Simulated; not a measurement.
Na2Ti2O5: Na-23 NMR of the central transition

Cell: a computed structure from the Materials Project (it need not be an observed phase), atoms as given.

Space group P2_1/c (No. 14); a = 5.4971, b = 12.1495, c = 10.7695 Å, β = 120.14°.

```
site  Wyckoff  site symmetry       x       y       z
 Na1       4e              1  0.9178  0.5287  0.6199
 Na2       4e              1  0.4158  0.9962  0.6294
 Ti9       4e              1  0.3692  0.6929  0.5579
Ti10       4e              1  0.9826  0.8247  0.6731
 O17       4e              1  0.7247  0.7114  0.5786
 O18       4e              1  0.3580  0.5650  0.6300
 O19       4e              1  0.8416  0.9566  0.6195
 O20       4e              1  0.2867  0.8097  0.6429
 O21       4e              1  0.8992  0.3181  0.6338
```

One atom of each set is listed.

Method: Kohn–Sham DFT, PBE, plane waves and PAW, scalar-relativistic, 420 eV cutoff, Γ-centred 5×2×3 k-points, Fermi–Dirac smearing 0.02 eV.

Na-23 has I = 3/2 and Q = 104.0 mb (Pyykkö 2018); at 28.2 T its Larmor frequency is ν₀ = 317.8 MHz. Only the quadrupole interaction is simulated: positions count from each site's isotropic chemical shift, and J coupling is left out, as are shift anisotropy and dipolar coupling, which fast spinning averages.

(1) What does the Na-23 spectrum (fast magic-angle spinning) show for each site?

## Answers

(1) 

| site | first shell | C_Q (MHz) | η | P_Q (MHz) | δ_QIS (ppm) | breadth (kHz) |
| --- | --- | --- | --- | --- | --- | --- |
| Na1 | 5 O at 2.40–2.60 Å | -1.32 | 0.54 | 1.38 | -0.473 | 0.349 |
| Na2 | 4 O at 2.39–2.44 Å; also 1 O at 3.14 Å | -2.58 | 0.26 | 2.61 | -1.68 | 1.22 |

δ_QIS = −(ν_Q²/30ν₀²)[I(I+1) − 3/4](1 + η²/3) × 10⁶ ppm with ν_Q = 3|C_Q|/[2I(2I−1)]; it falls as 1/B₀² in ppm, and the breadth as 1/B₀ in kHz.

Cost: the run behind this (36 atoms in its input) needed 6.6 min of wall time on one thread of Arm Neoverse N1. Launch command: `dft run input.yaml --threads 1 --pin off --max-ram 3072MiB --backend cpu --events-out ev --progress --plain --runs-dir out`. The host was shared with other jobs. The program was a development build.
